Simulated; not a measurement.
## Electron masses and the choice of a transistor channel

Plane-wave DFT, PBEsol, scalar-relativistic PAW potentials, cutoff 420 eV, no spin-orbit coupling; no spin polarisation. Relaxed crystals whose conduction band edge is a single valley at Γ; masses by central differences along the Cartesian axes of the standard setting.

| crystal | gap (eV) | gap kind | m_x | m_y | m_z (mₑ) |
| --- | --- | --- | --- | --- | --- |
| GaN (P6_3mc) | 1.88 | direct | 0.173 | 0.173 | 0.156 |
| ZnSe (F-43m) | 1.24 | direct | 0.0923 | 0.0923 | 0.0923 |
| SiS₂ (I-42d) | 2.90 | indirect | 0.595 | 0.595 | 0.369 |
| Na₂Te (Fm-3m) | 2.02 | direct | 0.208 | 0.208 | 0.208 |

Q: Take a film 7 nm thick, normal along z, current along x, at 300 K. Work out the injection velocity, the density-of-states capacitance and the confinement shift.

A: For a non-degenerate gas v_T = √(2k_BT/πm_x) = 5.38×10⁶ cm/s ÷ √(m_x/mₑ); one valley with both spins has C_Q = e²√(m_x m_y)/πħ² = 66.9 μF/cm² × √(m_x m_y)/mₑ; hard walls lift the first subband by ħ²π²/(2m_z t²) = 376 meV nm² ÷ (t² m_z/mₑ).
| crystal | v_T (10⁷ cm/s) | C_Q (μF/cm²) | shift (meV) |
| --- | --- | --- | --- |
| GaN (P6_3mc) | 1.29 | 11.6 | 49 |
| ZnSe (F-43m) | 1.77 | 6.2 | 83 |
| SiS₂ (I-42d) | 0.70 | 39.8 | 21 |
| Na₂Te (Fm-3m) | 1.18 | 13.9 | 37 |

Q: With a gate oxide of 1 nm equivalent thickness (3.45 μF/cm²), which gives the most current per gate overdrive in the ballistic limit?

A: The gate capacitance is the series value C_G = 1/(1/C_ox + 1/C_Q), and the current goes as C_G v_T: ZnSe (F-43m) 1.00, GaN (P6_3mc) 0.88, Na₂Te (Fm-3m) 0.83, SiS₂ (I-42d) 0.56 (relative). For an isotropic mass C_G v_T peaks where C_Q = C_ox, at about 0.05 mₑ. The lightest mass wins here, since its C_Q of 6.2 μF/cm² costs less than its speed gains. C_Q is the degenerate value and v_T the non-degenerate one; at high drain bias only forward-going states fill, which halves C_Q, while degeneracy raises the velocity, so values within about 10 % of each other aren't ranked. Scattering and the charge centroid are left out, and so are side valleys, which confinement lifts less and can make the lowest. Compounds of alkali metals are ruled out in practice, since their ions drift in the gate field. Where the shift is under 25 meV (SiS₂ (I-42d)) higher subbands (the second lies three shifts above the first) fill in part at 300 K, so C_Q is larger than given. Semilocal functionals give gaps too small and so, as a rule, masses too light.

Spin-orbit coupling, left out, matters for the members with heavy elements.

Cost: about 6.1 core-minutes for the runs cited, on Arm Neoverse N1, Arm Neoverse V2, Intel Xeon Platinum 8259CL (Skylake/Cascade Lake) and other processors (shared hosts).